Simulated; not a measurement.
The system is HgS.

```
Hg S
1.0
     0.00000    2.92585    2.92585
     2.92585    0.00000    2.92585
     2.92585    2.92585    0.00000
Hg S
1 1
Direct
  0.00000 0.00000 0.00000
  0.75000 0.75000 0.75000
```

Measurements of this composition are mostly on another form, of space group No. 152.

- Program: an electronic-structure code
- Task: relaxation of cell and atoms
- Functional: BLYP
- Dispersion: D4
- Potentials or basis: built-in PAW
- Cutoff: 420 eV (not typed: the program's choice for these potentials)
- k mesh: 8 × 8 × 8
- Occupations: fermi-dirac, width 0.05 eV
- Spin: no spin polarisation

At the start: volume 25.05 Å³/atom.

Q: How do energy, volume and symmetry change on relaxing?

A: It ends after 3 steps and the volume is 26.69 Å³/atom (+6.6 %); space group F-43m (No. 216, to 0.05 Å).

Step by step:
| step | energy change (eV) | largest force (eV/Å) | volume (Å³) |
| --- | --- | --- | --- |
| 1 | 0.0000 | 0.0000 | 50.09 |
| 2 | -0.0371 | 0.0000 | 53.38 |
| 3 | -0.0376 | 0.0000 | 53.38 |

Final structure:
```xyz
2
Lattice="0.0000 2.9884 2.9884 2.9884 0.0000 2.9884 2.9884 2.9884 0.0000" Properties=species:S:1:pos:R:3 pbc="T T T"
Hg    0.0000    0.0000    0.0000
S     4.4826    4.4826    4.4826
```

Caveat: the plane-wave basis is chosen anew once the cell has moved, so the energies of steps on either side of that aren't comparable; the PAW data sets come from PBE, with cores solved anew for the run's functional, which leaves a small shift of forces and pressure.

The BLYP+D4 cell relaxation behind this (2 atoms in its input) took 8.3 s on 2 threads of Intel Xeon at 2.5 GHz (Skylake/Cascade Lake), with a peak memory of 0.37 GiB. Command: `dft run input.yaml --threads 2 --pin off --max-ram 5632MiB --backend cpu --events-out ev --progress --plain --runs-dir out`. The host was shared with other jobs. The program was a development build.
